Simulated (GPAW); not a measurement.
# ZnS (F-43m) in GPAW: settings compared

The runs below take ZnS through equation of state, band structure, with TASK, PBE, revPBE.

Program: GPAW 26.7.0. These are calculated values, not measurements. Logs are shortened: lines on timing, memory, paths and dates and some standing lists are left out, and cuts for length are marked. The log counts tension as positive stress, the text compression.

**What was measured.**

From “Electronic, vibrational, and thermodynamic properties of ZnS (zincblende and rocksalt structure)”, 2009, arxiv:0911.5022, for a bulk crystal of ZnS: bulk modulus 76.9 GPa.

The runs below are set against these values where they give the same quantity.

## (1) The structure

Symmetry: F-43m, No. 216, cubic system. The conventional cell has a = 5.404 Å, b = 5.404 Å, c = 5.404 Å, α = 90.00°, β = 90.00°, γ = 90.00°. Zn (site symmetry -43m) has 4 S at 2.34 Å as nearest neighbours. S (site symmetry -43m) is surrounded by 4 Zn at 2.34 Å.

## (2) Equation of state, TASK

run.py reads:

```python
from ase.eos import EquationOfState
from ase.io import Trajectory
from ase.spacegroup import crystal
from ase.units import GPa
from gpaw import GPAW, PW

# Zn 4c
# S 4a
atoms = crystal(['Zn', 'S'],
                basis=[[0.25, 0.25, 0.25],
                       [0.0, 0.0, 0.0]],
                spacegroup=216, setting=1,  # F-43m
                cellpar=[5.404, 5.404, 5.404, 90.0, 90.0, 90.0],
                primitive_cell=True)

traj = Trajectory('eos.traj', 'w')
volumes, energies = [], []
for x in [0.94, 0.96, 0.98, 1.0, 1.02, 1.04, 1.06]:
    a = atoms.copy()
    a.set_cell(atoms.cell * x**(1 / 3), scale_atoms=True)
    calc = GPAW(mode=PW(600),
                xc='MGGA_X_TASK+LDA_C_PW',
                kpts={'size': (7, 7, 7), 'gamma': True},
                occupations={'name': 'fermi-dirac', 'width': 0.05},
                nbands=18,
                convergence={'density': 1e-05, 'energy': 1e-05},
                maxiter=150,
                txt=f'eos-{x:.2f}.txt')
    a.calc = calc
    energies.append(a.get_potential_energy(force_consistent=True))
    volumes.append(a.get_volume())
    p = -a.get_stress()[:3].mean() / GPa
    calc.write(f'eos-{x:.2f}.gpw')
    traj.write(a)
    print(f'{x:.2f} {volumes[-1]:10.4f} A^3 {energies[-1]:14.6f} eV {p:9.3f} GPa', flush=True)

v0, e0, B = EquationOfState(volumes, energies, eos='birchmurnaghan').fit()
print(f'V0 = {v0:.4f} A^3, E0 = {e0:.6f} eV, B0 = {B / GPa:.2f} GPa')
```

Potentials or basis: GPAW PAW data sets (gpaw-data 1.2.1), pw.

Launch:

```sh
> OMP_NUM_THREADS=1 python run.py
```

What it wrote:

```text
__  _  _
 | _ |_)|_||  |
 |__||  | ||/\| - 26.7.0

Input parameters:
  mode=PW(ecut=600.0),
  convergence={'density': 1e-05, 'energy': 1e-05},
  kpts=MonkhorstPack(size=(7, 7, 7), gamma=True),
  maxiter=150,
  nbands=18,
  occupations=Occupations(name='fermi-dirac', width=0.05),
  xc=XC(name='MGGA_X_TASK+LDA_C_PW')

Diagonalizing LCAO Hamiltonian
Converting LCAO to pw mode

           Zn

       S

Atoms  # Å, Bohr magnetons
|   | symbol |        x |        y |        z |    initial magnetic moments |
|---|--------|----------|----------|----------|-----------------------------|
| 0 |     Zn | 1.323421 | 1.323421 | 1.323421 | ( 0.0000,  0.0000,  0.0000) |
| 1 |      S | 0.000000 | 0.000000 | 0.000000 | ( 0.0000,  0.0000,  0.0000) |

Unit cell  # Å
| periodic |        x |        y |        z |  lengths |    angles |
|----------|----------|----------|----------|----------|-----------|
|      yes | 0.000000 | 2.646842 | 2.646842 | 3.743199 | 60.000000 |
|      yes | 2.646842 | 0.000000 | 2.646842 | 3.743199 | 60.000000 |
|      yes | 2.646842 | 2.646842 | 0.000000 | 3.743199 | 60.000000 |

Number of symmetries: 24
Symmetry operations  # r_c * U_cc + t_c -> r_c
|    | kind |            matrix            |
|----|------|------------------------------|
|  0 |  E   |  1, 0, 0,  0, 1, 0,  0, 0, 1 |
|  1 |  σ   |  1, 0, 0,  0, 0, 1,  0, 1, 0 |
|  2 |  σ   |  1, 0,-1,  0, 1,-1,  0, 0,-1 |
|  3 |  C3  |  1, 0,-1,  0, 0,-1,  0, 1,-1 |
|  4 |  C3  |  1,-1, 0,  0,-1, 1,  0,-1, 0 |
|  5 |  σ   |  1,-1, 0,  0,-1, 0,  0,-1, 1 |
|  6 |  σ   |  0, 1, 0,  1, 0, 0,  0, 0, 1 |
|  7 |  C3  |  0, 1, 0,  0, 0, 1,  1, 0, 0 |
|  8 |  C2  |  0, 1,-1,  1, 0,-1,  0, 0,-1 |
|  9 |  S4  |  0, 1,-1,  0, 0,-1,  1, 0,-1 |
| 10 |  C3  |  0, 0, 1,  1, 0, 0,  0, 1, 0 |
| 11 |  σ   |  0, 0, 1,  0, 1, 0,  1, 0, 0 |
| 12 |  S4  |  0, 0,-1,  1, 0,-1,  0, 1,-1 |
| 13 |  C3  |  0, 0,-1,  0, 1,-1,  1, 0,-1 |
| 14 |  S4  |  0,-1, 1,  1,-1, 0,  0,-1, 0 |
| 15 |  C2  |  0,-1, 1,  0,-1, 0,  1,-1, 0 |
| 16 |  C3  |  0,-1, 0,  1,-1, 0,  0,-1, 1 |
| 17 |  S4  |  0,-1, 0,  0,-1, 1,  1,-1, 0 |
| 18 |  S4  | -1, 1, 0, -1, 0, 1, -1, 0, 0 |
| 19 |  C3  | -1, 1, 0, -1, 0, 0, -1, 0, 1 |
| 20 |  C3  | -1, 0, 1, -1, 1, 0, -1, 0, 0 |
| 21 |  S4  | -1, 0, 1, -1, 0, 0, -1, 1, 0 |
| 22 |  σ   | -1, 0, 0, -1, 1, 0, -1, 0, 1 |
| 23 |  C2  | -1, 0, 0, -1, 0, 1, -1, 1, 0 |

BZ-sampling:
  Number of BZ points: 343
  Number of IBZ points: 20

  Monkhorst-Pack size: [7, 7, 7]
  Monkhorst-Pack shift: [0, 0, 0]

K-points  # in reciprocal-cell coordinates
|     |                                coordinates |     weight |
|-----|--------------------------------------------|------------|
|   0 | (  0.00000000,   0.00000000,   0.00000000) | 0.00291545 |
|   1 | (  0.14285714,   0.14285714,   0.00000000) | 0.01749271 |
|   2 | (  0.14285714,   0.14285714,   0.14285714) | 0.02332362 |
|   3 | (  0.28571429,   0.14285714,   0.14285714) | 0.03498542 |
|   4 | (  0.28571429,   0.28571429,   0.00000000) | 0.01749271 |
|   5 | (  0.28571429,   0.28571429,   0.14285714) | 0.06997085 |
|   6 | (  0.28571429,   0.28571429,   0.28571429) | 0.02332362 |
|   7 | (  0.42857143,  -0.28571429,  -0.28571429) | 0.03498542 |
|   8 | (  0.42857143,   0.28571429,  -0.42857143) | 0.13994169 |
|   9 | (  0.42857143,   0.28571429,  -0.28571429) | 0.06997085 |
| ... |                                            |            |
|  19 | (  0.42857143,   0.42857143,   0.42857143) | 0.02332362 |

Plane wave coefficients: 1259
Cutoff: 600.0 eV

Spin-components: 1 (collinear spins)
Bands:           18
Projectors:      11
Spin-degeneracy: 2
Datatype:        complex128

Parallelization:
  kpt:    1
  domain: 1
  band:   1

Density:
  Valence electrons: 18.0
  Components: 1
  Grid points: [24 24 24]
  Charge: 0.0  # |e|

Potential:
  Grid points: [24 24 24]

species:
  Zn:
    name:    Zinc
    Z:       30.0
    valence: 12
    core:    18
    charge:  0.0  # [|e|]
    compensation charges:
      type: gauss
      rc: 0.37  # [Å]
      lmax: 2
    cutoffs:
      filter: 2.14  # [Å]
      core: 2.28  # [Å]
    projectors
    | kind |    occ | energy [eV] | rcut [Å] |
    |------|--------|-------------|----------|
    |   4s |  2.000 |      -5.977 |    1.286 |
    |   4p |  0.000 |      -1.117 |    1.270 |
    |   3d | 10.000 |     -10.142 |    1.180 |
    |    s |        |      21.234 |    1.286 |
    |    p |        |      26.095 |    1.270 |
    |    d |        |      17.070 |    1.180 |

    Using partial waves for Zn as LCAO basis

  S:
    name:    Sulfur
    Z:       16.0
    valence: 6
    core:    10
    charge:  0.0  # [|e|]
    compensation charges:
      type: gauss
      rc: 0.24  # [Å]
      lmax: 2
    cutoffs:
      filter: 1.77  # [Å]
      core: 1.66  # [Å]
    projectors
    | kind |    occ | energy [eV] | rcut [Å] |
    |------|--------|-------------|----------|
    |   3s |  2.000 |     -17.254 |    0.974 |
    |   3p |  4.000 |      -7.008 |    0.979 |
    |    s |        |       9.957 |    0.974 |
    |    p |        |      20.203 |    0.979 |
    |    d |        |       0.000 |    0.900 |

    Using partial waves for S as LCAO basis

Reference energy: -59718.946550  # eV

eigensolver:
  PPCG
  Converge bands: occupied
  niter=2

density mixing:
  MSR1-Mixer
  Pratt-step length: 0.05
  Maximum mixing coefficient: 0.75
  Old densities: 10
  SVD Regularization: 0.005
  Good broyden scale: 1.0
  Trust region scale: 1.0
  Backstep threshold: 4.0
  History deletion threshold: 6.0
  Fourier metric: weight=20.0, sigma=0.015

occupation numbers:
  Fermi-Dirac:
    width: 0.0500  # eV

poisson solver:
  ecut: 4800.0  # eV

xc functional:
  name: MGGA_X_TASK+LDA_C_PW with 2 nearest neighbor stencil

convergence criteria:
- Maximum integral of absolute [dens]ity change: 1e-05 electrons / valence electron
- Maximum [total energy] change in last 3 cyles: 1e-05 eV / valence electron
- Maximum integral of absolute [eigenst]ate change: 4e-08 eV^2 / valence electron
maximum number of iterations: 150

SCF iterations
|iter     | |      energy | eigst |  dens |
|---------|-|-------------|-------|-------|
|iter:   1| |   -3.897920 | +0.06 |       |
|iter:   2| |    5.819976 | -0.34 | -1.22 |
|iter:   3| |    3.333200 | -0.30 | -1.18 |
|iter:   4| |    5.780823 | -0.44 | -0.96 |
|iter:   5| |    5.619256 | -1.45 | -1.48 |
|iter:   6| |    5.630673 | -1.76 | -1.60 |
|iter:   7| |    5.648945 | -2.34 | -1.70 |
|iter:   8| |    5.648890 | -3.61 | -3.05 |
|iter:   9| |    5.648830c| -4.86 | -3.46 |
|iter:  10| |    5.648817c| -5.62 | -3.80 |
|iter:  11| |    5.648818c| -7.18 | -4.39 |
|iter:  12| |    5.648818c| -7.89c| -4.97 |
|iter:  13| |    5.648818c| -8.89c| -5.53c|

Converged in 13 steps
Energy contributions relative to reference atoms: (reference = -59718.946550)

Energy contributions:
  Kinetic:          40.554303
  Coulomb:         -34.196931
  Zero:             -0.401298
  External:          0.000000
  Xc:               -0.307256
  Entropy:          -0.000000
  Spinorbit:         0.000000
  ----------------------------
  Free energy:       5.648818
  Extrapolated:      5.648818

dipole moment: (-19.563885, -19.563885, -19.563885)  # |e|*Ang

Fermi level: 7.031
Eigenvalues  # (at kpt = [0.000, 0.000, 0.000])
| band index |      eig [eV] | occ [0-2] |
|------------|---------------|-----------|
|          0 |       -10.563 |     2.000 |
|          1 |        -2.699 |     2.000 |
|          2 |        -2.699 |     2.000 |
|          3 |        -2.699 |     2.000 |
|          4 |        -1.980 |     2.000 |
|          5 |        -1.980 |     2.000 |
[... 10 lines left out ...]
|         16 |        21.464 |     0.000 |
|         17 |        21.464 |     0.000 |

Gap: 4.060 eV
Transition (v -> c):
  (s=0, k=0, n=8, [0.00, 0.00, 0.00]) -> (s=0, k=0, n=9, [0.00, 0.00, 0.00])
No difference between direct/indirect transitions

Stress tensor  # eV/Ang^3
|         x |         y |         z |
|-----------|-----------|-----------|
| -0.065557 |  0.000000 |  0.000000 |
|  0.000000 | -0.065557 |  0.000000 |
|  0.000000 |  0.000000 | -0.065557 |

# Writing to eos-0.94.gpw (mode='')
```

Run time: 5 min. Hardware: 1 thread of Intel Xeon Platinum 8488C (Sapphire Rapids), shared host; peak memory 0.73 GiB.

What came out:

```yaml
Equilibrium_volume: "21.13 Å³/atom (rough: see the caveat)"
Bulk_modulus: 61 GPa (rough)
```

Energy against volume, from the lowest point:
```csv
volume (Å³/atom),energy (meV/atom)
18.543,75.45
18.938,52.08
19.332,33.62
19.727,19.58
20.121,9.55
20.516,3.15
20.910,0.00
```

Caveat: the minimum lies near or beyond the end of the volumes run; the PAW data sets were made with another functional, which shifts forces and pressure a little.

## (3) Band structure, PBE

run.py reads:

```python
from ase import Atoms
from ase.dft.bandgap import bandgap
from ase.io import write
from gpaw import GPAW

atoms = Atoms(['Zn', 'S'],
              cell=[[0.0, 2.702, 2.702],
                    [2.702, 0.0, 2.702],
                    [2.702, 2.702, 0.0]],
              scaled_positions=[[0.75, 0.75, 0.75],
                                [0.0, 0.0, 0.0]],
              pbc=True)

calc = GPAW(mode='lcao',
            h=0.16,
            basis='dz(dzp)',
            xc='PBE',
            kpts={'size': (7, 7, 7), 'gamma': True},
            occupations={'name': 'fermi-dirac', 'width': 0.05},
            convergence={'density': 1e-05, 'energy': 1e-05},
            maxiter=150,
            txt='gpaw.txt')
atoms.calc = calc
energy = atoms.get_potential_energy()
forces = atoms.get_forces()
calc.write('gs.gpw')
write('result.traj', atoms)
print(f'Energy: {energy:.6f} eV')
print('Forces (eV/A):')
print(forces.round(4))
print('Fermi level:', round(calc.get_fermi_level(), 4), 'eV')
print(f'Gap: {bandgap(calc)[0]:.4f} eV, direct: {bandgap(calc, direct=True)[0]:.4f} eV')

path = atoms.cell.bandpath('GXWKGLUWLK,UX', npoints=100, eps=1e-4)
bs_calc = calc.fixed_density(kpts=path, symmetry='off', txt='bands.txt')
bs = bs_calc.band_structure()
bs.write('bs.json')
print(f'Gap on the path: {bandgap(bs_calc)[0]:.4f} eV')
```

Potentials or basis: GPAW PAW data sets (gpaw-data 1.2.1), lcao:dz(dzp).

Launch:

```sh
> OMP_NUM_THREADS=1 python run.py
```

It took 52 s on 1 thread of Intel Xeon Platinum 8488C (Sapphire Rapids), shared host; peak memory 0.19 GiB.

These settings aren't checked as converged: the numbers below hold their error.

Results:

```yaml
Free_energy: -6.0660 eV
Band_gap_on_the_k_mesh: 2.11 eV, direct
Band_gap_along_the_path: 2.11 eV, direct
```

Caveat: the real-space grid adds noise to forces; the basis of atomic orbitals isn't converged, which shifts pressures, moduli and gaps.

## (4) Equation of state, revPBE

run.py reads:

```python
from ase.eos import EquationOfState
from ase.io import Trajectory, read
from ase.units import GPa
from gpaw import GPAW, PW

atoms = read('ZnS.xyz')

traj = Trajectory('eos.traj', 'w')
volumes, energies = [], []
for x in [0.94, 0.96, 0.98, 1.0, 1.02, 1.04, 1.06]:
    a = atoms.copy()
    a.set_cell(atoms.cell * x**(1 / 3), scale_atoms=True)
    calc = GPAW(mode=PW(600),
                xc='revPBE',
                kpts={'size': (7, 7, 7), 'gamma': True},
                occupations={'name': 'fermi-dirac', 'width': 0.05},
                nbands=18,
                convergence={'density': 1e-05, 'energy': 1e-05},
                maxiter=150,
                txt=f'eos-{x:.2f}.txt')
    a.calc = calc
    energies.append(a.get_potential_energy(force_consistent=True))
    volumes.append(a.get_volume())
    p = -a.get_stress()[:3].mean() / GPa
    calc.write(f'eos-{x:.2f}.gpw')
    traj.write(a)
    print(f'{x:.2f} {volumes[-1]:10.4f} A^3 {energies[-1]:14.6f} eV {p:9.3f} GPa', flush=True)

v0, e0, B = EquationOfState(volumes, energies, eos='birchmurnaghan').fit()
print(f'V0 = {v0:.4f} A^3, E0 = {e0:.6f} eV, B0 = {B / GPa:.2f} GPa')
```

ZnS.xyz reads:

```xyz
2
Lattice="0.0000000000 2.7020000000 2.7020000000 2.7020000000 0.0000000000 2.7020000000 2.7020000000 2.7020000000 0.0000000000" Properties=species:S:1:pos:R:3 pbc="T T T"
Zn     4.0530000000      4.0530000000      4.0530000000
S      0.0000000000      0.0000000000      0.0000000000
```

Potentials or basis: the program's PAW data sets (release 1.2.1) made for this functional, pw.

Launch:

```sh
> OMP_NUM_THREADS=1 python run.py
```

What it wrote:

```text
__  _  _
 | _ |_)|_||  |
 |__||  | ||/\| - 26.7.0

Input parameters:
  mode=PW(ecut=600.0),
  convergence={'density': 1e-05, 'energy': 1e-05},
  kpts=MonkhorstPack(size=(7, 7, 7), gamma=True),
  maxiter=150,
  nbands=18,
  occupations=Occupations(name='fermi-dirac', width=0.05),
  xc=XC(name='revPBE')

Diagonalizing LCAO Hamiltonian
Converting LCAO to pw mode

                    Zn

       S

Atoms  # Å, Bohr magnetons
|   | symbol |        x |        y |        z |    initial magnetic moments |
|---|--------|----------|----------|----------|-----------------------------|
| 0 |     Zn | 3.970262 | 3.970262 | 3.970262 | ( 0.0000,  0.0000,  0.0000) |
| 1 |      S | 0.000000 | 0.000000 | 0.000000 | ( 0.0000,  0.0000,  0.0000) |

Unit cell  # Å
| periodic |        x |        y |        z |  lengths |    angles |
|----------|----------|----------|----------|----------|-----------|
|      yes | 0.000000 | 2.646842 | 2.646842 | 3.743199 | 60.000000 |
|      yes | 2.646842 | 0.000000 | 2.646842 | 3.743199 | 60.000000 |
|      yes | 2.646842 | 2.646842 | 0.000000 | 3.743199 | 60.000000 |

Number of symmetries: 24
Symmetry operations  # r_c * U_cc + t_c -> r_c
|    | kind |            matrix            |
|----|------|------------------------------|
|  0 |  E   |  1, 0, 0,  0, 1, 0,  0, 0, 1 |
|  1 |  σ   |  1, 0, 0,  0, 0, 1,  0, 1, 0 |
|  2 |  σ   |  1, 0,-1,  0, 1,-1,  0, 0,-1 |
|  3 |  C3  |  1, 0,-1,  0, 0,-1,  0, 1,-1 |
|  4 |  C3  |  1,-1, 0,  0,-1, 1,  0,-1, 0 |
|  5 |  σ   |  1,-1, 0,  0,-1, 0,  0,-1, 1 |
|  6 |  σ   |  0, 1, 0,  1, 0, 0,  0, 0, 1 |
|  7 |  C3  |  0, 1, 0,  0, 0, 1,  1, 0, 0 |
|  8 |  C2  |  0, 1,-1,  1, 0,-1,  0, 0,-1 |
|  9 |  S4  |  0, 1,-1,  0, 0,-1,  1, 0,-1 |
| 10 |  C3  |  0, 0, 1,  1, 0, 0,  0, 1, 0 |
| 11 |  σ   |  0, 0, 1,  0, 1, 0,  1, 0, 0 |
| 12 |  S4  |  0, 0,-1,  1, 0,-1,  0, 1,-1 |
| 13 |  C3  |  0, 0,-1,  0, 1,-1,  1, 0,-1 |
| 14 |  S4  |  0,-1, 1,  1,-1, 0,  0,-1, 0 |
| 15 |  C2  |  0,-1, 1,  0,-1, 0,  1,-1, 0 |
| 16 |  C3  |  0,-1, 0,  1,-1, 0,  0,-1, 1 |
| 17 |  S4  |  0,-1, 0,  0,-1, 1,  1,-1, 0 |
| 18 |  S4  | -1, 1, 0, -1, 0, 1, -1, 0, 0 |
| 19 |  C3  | -1, 1, 0, -1, 0, 0, -1, 0, 1 |
| 20 |  C3  | -1, 0, 1, -1, 1, 0, -1, 0, 0 |
| 21 |  S4  | -1, 0, 1, -1, 0, 0, -1, 1, 0 |
| 22 |  σ   | -1, 0, 0, -1, 1, 0, -1, 0, 1 |
| 23 |  C2  | -1, 0, 0, -1, 0, 1, -1, 1, 0 |

BZ-sampling:
  Number of BZ points: 343
  Number of IBZ points: 20

  Monkhorst-Pack size: [7, 7, 7]
  Monkhorst-Pack shift: [0, 0, 0]

K-points  # in reciprocal-cell coordinates
|     |                                coordinates |     weight |
[... 60 lines left out ...]

    Using partial waves for Zn as LCAO basis

  S:
    name:    Sulfur
    Z:       16.0
    valence: 6
    core:    10
    charge:  0.0  # [|e|]
    compensation charges:
      type: gauss
      rc: 0.24  # [Å]
      lmax: 2
    cutoffs:
      filter: 1.77  # [Å]
      core: 1.66  # [Å]
    projectors
    | kind |    occ | energy [eV] | rcut [Å] |
    |------|--------|-------------|----------|
    |   3s |  2.000 |     -17.230 |    0.974 |
    |   3p |  4.000 |      -6.978 |    0.979 |
    |    s |        |       9.981 |    0.974 |
    |    p |        |      20.234 |    0.979 |
    |    d |        |       0.000 |    0.900 |

    Using partial waves for S as LCAO basis

Reference energy: -59725.887415  # eV

eigensolver:
  PPCG
  Converge bands: occupied
  niter=2

density mixing:
  MSR1-Mixer
  Pratt-step length: 0.05
  Maximum mixing coefficient: 0.75
  Old densities: 10
  SVD Regularization: 0.005
  Good broyden scale: 1.0
  Trust region scale: 1.0
  Backstep threshold: 4.0
  History deletion threshold: 6.0
  Fourier metric: weight=20.0, sigma=0.015

occupation numbers:
  Fermi-Dirac:
    width: 0.0500  # eV

poisson solver:
  ecut: 4800.0  # eV

xc functional:
  name: revPBE with 2 nearest neighbor stencil

convergence criteria:
- Maximum integral of absolute [dens]ity change: 1e-05 electrons / valence electron
- Maximum [total energy] change in last 3 cyles: 1e-05 eV / valence electron
- Maximum integral of absolute [eigenst]ate change: 4e-08 eV^2 / valence electron
maximum number of iterations: 150

SCF iterations
|iter     | |      energy | eigst |  dens |
|---------|-|-------------|-------|-------|
|iter:   1| |   -6.576442 | -0.02 |       |
|iter:   2| |   -6.490918 | -1.76 | -1.18 |
|iter:   3| |   -6.208562 | -1.48 | -1.22 |
|iter:   4| |   -6.213431 | -2.60 | -1.78 |
|iter:   5| |   -6.216343 | -3.46 | -2.21 |
|iter:   6| |   -6.216391 | -4.23 | -2.94 |
|iter:   7| |   -6.216440c| -4.97 | -3.43 |
|iter:   8| |   -6.216453c| -5.29 | -3.80 |
|iter:   9| |   -6.216453c| -7.75c| -4.77 |
|iter:  10| |   -6.216453c| -7.67c| -5.21c|

Converged in 10 steps
Energy contributions relative to reference atoms: (reference = -59725.887415)

Energy contributions:
  Kinetic:          15.035256
  Coulomb:         -12.372970
  Zero:              0.046693
  External:          0.000000
  Xc:               -8.925432
  Entropy:          -0.000000
  Spinorbit:         0.000000
  ----------------------------
  Free energy:      -6.216453
  Extrapolated:     -6.216453

dipole moment: (-14.209262, -14.209262, -14.209262)  # |e|*Ang

Fermi level: 5.484
Eigenvalues  # (at kpt = [0.000, 0.000, 0.000])
| band index |      eig [eV] | occ [0-2] |
|------------|---------------|-----------|
|          0 |        -9.041 |     2.000 |
|          1 |        -2.026 |     2.000 |
|          2 |        -2.026 |     2.000 |
|          3 |        -2.026 |     2.000 |
|          4 |        -1.458 |     2.000 |
|          5 |        -1.458 |     2.000 |
[... 10 lines left out ...]
|         16 |        19.388 |     0.000 |
|         17 |        19.388 |     0.000 |

Gap: 2.496 eV
Transition (v -> c):
  (s=0, k=0, n=8, [0.00, 0.00, 0.00]) -> (s=0, k=0, n=9, [0.00, 0.00, 0.00])
No difference between direct/indirect transitions

Stress tensor  # eV/Ang^3
|         x |         y |         z |
|-----------|-----------|-----------|
| -0.058457 |  0.000000 | -0.000000 |
|  0.000000 | -0.058457 |  0.000000 |
| -0.000000 |  0.000000 | -0.058457 |

# Writing to eos-0.94.gpw (mode='')
```

It took 60 s on 1 thread of Intel Xeon Platinum 8488C (Sapphire Rapids), shared host; peak memory 0.22 GiB.

Results:

| Property | Result |
| --- | --- |
| Equilibrium volume | 20.78 Å³/atom |
| Bulk modulus | 64 GPa |
| Pressure derivative of the bulk modulus | 4.4 |

Energy against volume, from the lowest point:
```
volume (Å³/atom)  energy (meV/atom)
          18.543              59.32
          18.938              38.72
          19.332              23.00
          19.727              11.67
          20.121               4.33
          20.516               0.55
          20.910               0.00
```

revPBE gives volumes clearly too large for solids.

## (5) Comparison with measurements

Step 4. A measured bulk modulus of ZnS is 76.9 GPa (quoted in “Electronic, vibrational, and thermodynamic properties of ZnS (zincblende and rocksalt structure)”, 2009, arxiv:0911.5022); the calculated 64 GPa misses it by -16.2 %. The fit is for a static lattice scaled at fixed shape and fixed fractional positions.
